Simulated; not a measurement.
# TaCuN2 (R-3m): settings compared, part 2 of 2

### Step 6. Density of states, PBEsol+U

Input file input.yaml:

```yaml
crystal:
  lattice:
    - [1.568, 0.9052852221, 5.8126666667]
    - [-1.568, 0.9052852221, 5.8126666667]
    - [0.0, -1.8105704442, 5.8126666667]
  atoms:
    - { symbol: Ta, position: [0.5, 0.5, 0.5] }
    - { symbol: Cu, position: [0.0, 0.0, 0.0] }
    - { symbol: "N", position: [0.881, 0.881, 0.881] }
    - { symbol: "N", position: [0.119, 0.119, 0.119] }
kpoints:
  mp_grid: { grid: [10, 10, 10] }
scf:
  occupations: { method: fermi_dirac, width: 0.05 }
hamiltonian:
  xc: pbesol
  pseudopotentials: { kind: all_electron, lapw: { basis_error: 0.002 } }
  hubbard:
    sites: [{ species: Cu, l: d, u_eff: 8 }, { species: Ta, l: d, u_eff: 8 }]
    double_counting: fll
    projectors: ortho-atomic
output:
  forces: true
  stress: true
  eigenvalues: true
  dos: { projected: false, de: 0.1, e_range: [-10, 8] }
  hubbard: {}
```

Potentials or basis: all-electron LAPW, scalar-relativistic.

On the command line:

```console
$ dft run input.yaml --threads 2 --pin off --max-ram 8192MiB --backend cpu --events-out ev --progress --plain --runs-dir out
```

Standard output:

```text
Warning: RAYON_NUM_THREADS=2 ignored (pool sized by the plan → 2); use --threads N
Ta: projections on atomic orbitals take those of the free atom 1s2 2s2 2p6 3s2 3p6 3d10 4s2 4p6 4d10 4f14 5s2 5p6 5d3 6s2, of charge +0.00 (hamiltonian.pseudopotentials.projection_atoms)
Cu: projections on atomic orbitals take those of the free atom 1s2 2s2 2p6 3s2 3p6 3d10 4s1, of charge +0.00 (hamiltonian.pseudopotentials.projection_atoms)
N: projections on atomic orbitals take those of the free atom 1s2 2s2 2p3, of charge +0.00 (hamiltonian.pseudopotentials.projection_atoms)
LAPW: plane waves up to 10.429 Å⁻¹, error target 2.0e-3 eV per atom; small_component_spin mean_spin; N in spheres of 0.827 Å, 7 of its electrons in bands, Dirac shells []; Cu in spheres of 1.166 Å, 19 of its electrons in bands, Dirac shells []; Ta in spheres of 1.166 Å, 45 of its electrons in bands, Dirac shells [] (how accurate: hamiltonian.pseudopotentials.lapw.basis_error, Limitations)
Engine: dft, aarch64-unknown-linux-gnu
[... 67 lines left out ...]
  k-point 1: bands = ["-520.2700", "-381.0090", "-380.9475", "-380.9475", "-358.1935", "-358.1927", "-202.8112", "-202.7755", "-202.7755", "-202.7154", "-202.7154", "-95.0277", "-54.1697", "-52.6220", "-52.6216", "-52.5593", "-20.8638", "-20.5730", "-20.5170", "-5.9509", "-5.8922", "-5.8886", "-5.8858", "-5.8597", "-5.8571", "-5.7953", "-1.4138", "2.3867", "8.5239", "8.6512", "8.7578", "10.1916", "10.2912", "10.3006", "10.7270", "10.7298", "13.0236", "13.9996", "14.3550", "16.7061", "18.2057", "18.4311", "20.2544", "22.6974", "25.1528", "25.6444", "26.3130"]
  k-point 2: bands = ["-520.2704", "-381.0090", "-380.9475", "-380.9475", "-358.1932", "-358.1927", "-202.8112", "-202.7755", "-202.7755", "-202.7154", "-202.7154", "-95.0279", "-54.1649", "-52.6234", "-52.6220", "-52.5591", "-20.8356", "-20.7571", "-20.5570", "-5.9426", "-5.8973", "-5.8864", "-5.8767", "-5.8613", "-5.8525", "-5.8049", "-0.7756", "1.8990", "8.7980", "8.8418", "9.1756", "10.0792", "10.4276", "10.6663", "10.7299", "10.7354", "12.4600", "13.7538", "13.9609", "16.9882", "18.5116", "19.3080", "20.4015", "22.0984", "25.0066", "25.1865", "26.1251"]
  k-point 115: bands = ["-520.2697", "-381.0090", "-380.9475", "-380.9475", "-358.1940", "-358.1922", "-202.8112", "-202.7755", "-202.7755", "-202.7154", "-202.7154", "-95.0306", "-54.1682", "-52.6214", "-52.6214", "-52.5592", "-20.8765", "-20.5018", "-20.5018", "-5.9548", "-5.8970", "-5.8856", "-5.8856", "-5.8588", "-5.8588", "-5.7915", "-1.5437", "2.2816", "8.7112", "8.7112", "9.7417", "10.1332", "10.2534", "10.2534", "10.4679", "10.4679", "10.9017", "14.9435", "14.9435", "17.7289", "17.9525", "17.9525", "19.7628", "22.8216", "24.3543", "25.5933", "25.5933"]
Occupation matrices written to <dir>
--- Occupation matrices: 2 shells (run DFT+U table (ortho-atomic); ε = 2.13e-3) ---
  Ta0 d_5D: site group D3d (-3m)
  Ta0 d_5D -      Tr n = 1.4569  λ = 0.183 0.216 0.216 0.421 0.421  [z2 1.00 A1g(1.00) | 2× x2-y2 0.28 Eg(1.00) | 2× xz 0.28 Eg(1.00)]
  Cu1 d_3D: site group D3d (-3m)
  Cu1 d_3D -      Tr n = 4.9318  λ = 0.945 0.996 0.996 0.997 0.997  [z2 1.00 A1g(1.00) | 4× xz 0.25 Eg(1.00)]
  Tr n, λ and their labels are of the run-group-symmetrised matrices; stabiliser: 24 of 24 elements of G0×{1,Θ} (closed), max defect 4.0e-15 at τ = 4.5e-4
```

occupations.tsv:

```text
# site	symbol	l	channel	k	occupation	cluster	real_ylm_label	real_ylm_weight	cubic_label	cubic_weight	pseudocubic_irrep	site_irrep	w_site_irrep	cell_site_irrep	w_cell_site_irrep
# projection_atom_Ta: 1s2 2s2 2p6 3s2 3p6 3d10 4s2 4p6 4d10 4f14 5s2 5p6 5d3 6s2
# projection_atom_Cu: 1s2 2s2 2p6 3s2 3p6 3d10 4s1
# projection_atom_N: 1s2 2s2 2p3
[... 17 lines left out ...]
1	Cu	2_3D	-	1	0.996161	1	xz	0.2500	xz	0.2500	-	Eg	1.0000	-	-
1	Cu	2_3D	-	2	0.996161	1	xz	0.2500	xz	0.2500	-	Eg	1.0000	-	-
1	Cu	2_3D	-	3	0.997188	1	xz	0.2500	xz	0.2500	-	Eg	1.0000	-	-
1	Cu	2_3D	-	4	0.997188	1	xz	0.2500	xz	0.2500	-	Eg	1.0000	-	-
# Tr n = 4.931796
```

Wall time 1.8 min (2 threads of Arm Neoverse V1, shared host); peak memory 1.4 GiB.

Results:

```yaml
Free_energy: -472402.4290 eV
Pressure: 26.2 GPa
Largest_force: 6.095 eV/Å
Band_gap_on_the_k_mesh: 1.43 eV, indirect (least direct gap 1.87 eV)
```

Forces on the atoms (eV/Å):
```
Ta   0.000  0.000  0.000
Cu   0.000  0.000  0.000
N    0.000  0.000  6.095
N    0.000  0.000 -6.095
```

States per cell in windows of 1 eV (zero at the valence-band top; states under -8 eV left out):
| from (eV) | total |
| --- | --- |
| -8.0 | 0.00 |
| -7.0 | 1.88 |
| -6.0 | 4.03 |
| -5.0 | 8.08 |
| -4.0 | 2.01 |
| -3.0 | 2.20 |
| -2.0 | 1.95 |
| -1.0 | 1.85 |
| 0.0 | 0.00 |
| 1.0 | 0.34 |
| 2.0 | 1.61 |
| 3.0 | 1.34 |
| 4.0 | 2.59 |
| 5.0 | 2.23 |
| 6.0 | 0.80 |
| 7.0 | 1.14 |

Caveat: U is the effective U less J, on atomic orbitals that reach past the spheres; spin-orbit coupling is left out, which moves the levels of the heavy elements; forces of over 1 eV/Å show positions far from the minimum, so gaps and moduli don't describe the material at rest; the density of states is complete only up to the lowest level of the last band computed.

### Step 7. Overview

| level | U | gap on the mesh (eV) | pressure (GPa) | largest force (eV/Å) |
| --- | --- | --- | --- | --- |
| PBEsol | - | 0.94 | 17.3 | 6.38 |
| PBEsol+U | Cu d U = 2 eV, Ta d U = 2 eV | 1.08 | 19.2 | 6.30 |
| PBEsol+U | Cu d U = 4 eV, Ta d U = 4 eV | 1.20 | 21.3 | 6.22 |
| PBEsol+U | Cu d U = 6 eV, Ta d U = 6 eV | 1.32 | 23.6 | 6.15 |
| PBEsol+U | Cu d U = 8 eV, Ta d U = 8 eV | 1.43 | 26.2 | 6.10 |

Alike in all rows: task density of states; potentials or basis all-electron LAPW, scalar-relativistic; no spin polarisation; cell as given; k mesh 10 × 10 × 10; cutoff (eV) 414; smearing fermi-dirac 0.05 eV; basis error allowed 0.002 eV/atom.

On the cell as given the gap runs from 0.94 eV (PBEsol) to 1.43 eV (PBEsol+U). The pressure there spans 17.3 GPa (PBEsol) to 26.2 GPa (PBEsol+U); a positive pressure means that this level wants a larger cell, a negative one a smaller.

Caveats: spin-orbit coupling is left out, which moves the levels of the heavy elements; forces of over 1 eV/Å show positions far from the minimum, so gaps and moduli don't describe the material at rest; the density of states is complete only up to the lowest level of the last band computed; U is the effective U less J, on atomic orbitals that reach past the spheres (some runs).

Compare energies only between runs with the same functional and basis.
